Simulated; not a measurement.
Computed with DFT PBE, scalar-relativistic, plane waves, PAW.

Structure of Sb2Au:

```
CELL_PARAMETERS angstrom
0.00000 3.44063 3.44063
3.44063 0.00000 3.44063
3.44063 3.44063 0.00000
ATOMIC_POSITIONS crystal
Sb 0.25000 0.25000 0.25000
Sb 0.75000 0.75000 0.75000
Au 0.00000 0.00000 0.00000
```

Cutoff 420 eV; k points 10×10×10 on the computed 3-atom cell (Γ-centred); Gaussian smearing, width 0.10 eV; no spin polarisation.

Levels along Γ–X–U | K–Γ–L–W–X, in eV from the Fermi level, sorted by energy at each point. Points in fractions of the primitive reciprocal vectors: Γ (0.000 0.000 0.000), X (0.500 0.000 0.500), U (0.625 0.250 0.625), K (0.375 0.375 0.750), L (0.500 0.500 0.500), W (0.500 0.250 0.750).
```tsv
point	k (1/Å, with 2π)	band 22	band 23	band 24	band 25	band 26	band 27	band 28
Γ	0.000	-0.26	-0.26	-0.26	0.65	0.65	0.65	1.16
-	0.130	-0.69	-0.69	-0.35	-0.15	0.96	0.96	1.76
-	0.261	-1.65	-1.42	-1.42	0.15	1.39	1.39	1.67
-	0.391	-2.88	-2.15	-2.15	0.70	1.30	1.82	1.82
-	0.522	-3.85	-2.82	-2.82	0.99	1.46	2.29	2.29
-	0.652	-3.75	-3.40	-3.40	0.77	2.36	2.77	2.77
-	0.783	-3.84	-3.84	-3.59	0.65	3.15	3.15	3.19
X	0.913	-4.03	-4.03	-3.54	0.61	3.31	3.31	3.56
-	0.959	-4.08	-4.01	-3.46	0.63	3.23	3.27	3.57
-	1.005	-4.16	-3.96	-3.29	0.70	3.04	3.15	3.58
-	1.051	-4.22	-3.88	-3.09	0.82	2.77	2.98	3.58
-	1.098	-4.27	-3.77	-2.88	0.99	2.46	2.77	3.57
-	1.144	-4.30	-3.65	-2.68	1.21	2.13	2.54	3.54
-	1.190	-4.34	-3.51	-2.49	1.46	1.78	2.30	3.49
U	1.236	-4.37	-3.36	-2.32	1.43	1.73	2.06	3.44
K	1.236	-4.37	-3.36	-2.32	1.43	1.73	2.06	3.44
-	1.374	-4.48	-2.84	-1.88	0.39	1.39	2.48	3.17
-	1.513	-4.46	-2.23	-1.48	-0.55	0.83	2.62	2.78
-	1.651	-4.32	-1.55	-1.24	-1.07	0.40	2.33	2.39
-	1.789	-3.34	-1.48	-0.82	-0.63	0.09	1.87	2.20
-	1.928	-2.16	-1.22	-0.21	-0.12	-0.11	1.44	2.11
-	2.066	-0.92	-0.67	-0.22	0.15	0.43	0.99	1.92
Γ	2.204	-0.26	-0.26	-0.26	0.65	0.65	0.65	1.16
-	2.317	-0.77	-0.38	-0.38	0.30	0.66	0.66	1.84
-	2.430	-1.72	-0.68	-0.68	0.05	0.63	0.63	2.23
-	2.543	-2.54	-1.04	-1.04	-0.24	0.54	0.54	2.47
-	2.656	-2.95	-1.40	-1.40	-0.57	0.43	0.43	2.83
-	2.769	-2.85	-1.70	-1.70	-0.92	0.33	0.33	3.35
-	2.882	-2.58	-1.91	-1.91	-1.21	0.27	0.27	3.97
L	2.995	-2.44	-1.99	-1.99	-1.35	0.25	0.25	4.34
-	3.087	-2.93	-2.09	-1.54	-1.37	0.36	0.45	4.12
-	3.180	-3.52	-2.37	-1.33	-1.08	0.75	0.91	3.66
-	3.272	-3.99	-2.73	-1.19	-0.83	1.39	1.46	3.19
-	3.364	-4.30	-3.07	-1.00	-0.71	2.02	2.10	2.84
-	3.456	-4.49	-3.35	-0.81	-0.65	2.28	2.50	3.12
-	3.549	-4.62	-3.52	-0.67	-0.63	2.13	2.85	3.68
W	3.641	-4.66	-3.58	-0.62	-0.62	2.07	2.98	3.91
-	3.706	-4.66	-3.59	-1.21	0.01	1.94	2.98	3.90
-	3.771	-4.66	-3.63	-1.75	0.66	1.64	3.02	3.87
-	3.836	-4.58	-3.69	-2.25	1.31	1.33	3.06	3.81
-	3.902	-4.45	-3.77	-2.70	1.02	1.99	3.13	3.74
-	3.967	-4.30	-3.88	-3.08	0.80	2.62	3.20	3.67
-	4.032	-4.13	-3.98	-3.40	0.65	3.11	3.27	3.59
X	4.097	-4.03	-4.03	-3.54	0.61	3.31	3.31	3.56
```

Spin-orbit coupling is left out, which matters for the bands of heavy elements.

Time and hardware: a run of the PBE single point behind this (3 atoms in its input) took 41 s of wall time on one thread of Arm Neoverse V1. Command: `dft run input.yaml --threads 1 --pin off --max-ram 2560MiB --backend cpu --events-out ev --progress --plain --runs-dir out`. The host was shared, so the time is rough. The program was a development build.
